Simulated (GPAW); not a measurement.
The system is CdS (Hawleyite).

```xyz
2
Lattice="0.0000 2.9165 2.9165 2.9165 0.0000 2.9165 2.9165 2.9165 0.0000" Properties=species:S:1:pos:R:3 pbc="T T T"
Cd    0.0000    0.0000    0.0000
S     4.3748    4.3748    4.3748
```

* Program: GPAW 26.7.0
* Task: relaxation of cell and atoms
* Functional: PBEsol
* Dispersion: D4
* Potentials or basis: PAW data sets generated in the run's folder for this functional
* Cutoff: 600 eV
* Basis: pw
* k mesh: 8 × 8 × 8
* Occupations: fermi-dirac, width 0.05 eV
* Spin: no spin polarisation

At the start: pressure -1.6 GPa; volume 24.81 Å³/atom.

Q: How do energy, volume and symmetry change on relaxing?

A: Over 3 steps the energy falls by 3.2 meV/atom and the volume is 24.14 Å³/atom (-2.7 %); space group F-43m (No. 216, to 0.05 Å).

The path:
```tsv
step	energy change (eV)	largest force (eV/Å)	pressure (GPa)	volume (Å³)
1	0.0000	0.0000	-1.63	49.62
2	-0.0024	0.0000	-1.31	49.35
3	-0.0064	0.0000	0.05	48.28
```

Final structure:
```cif
data_structure
_symmetry_space_group_name_H-M 'P 1'
_symmetry_Int_Tables_number 1
_cell_length_a 4.0873
_cell_length_b 4.0873
_cell_length_c 4.0873
_cell_angle_alpha 60.000
_cell_angle_beta 60.000
_cell_angle_gamma 60.000
_cell_volume 48.28
loop_
_atom_site_label
_atom_site_type_symbol
_atom_site_fract_x
_atom_site_fract_y
_atom_site_fract_z
_atom_site_occupancy
Cd1 Cd 0.00000 0.00000 0.00000 1
S1 S 0.75000 0.75000 0.75000 1
```

Caveat: the real-space grid changes only in steps as the cell moves.

Time and hardware: the PBEsol+D4 cell relaxation behind this (2 atoms in its input) needed 91 s of wall time on one thread of Arm Neoverse V1. The host was shared, so the time is rough.
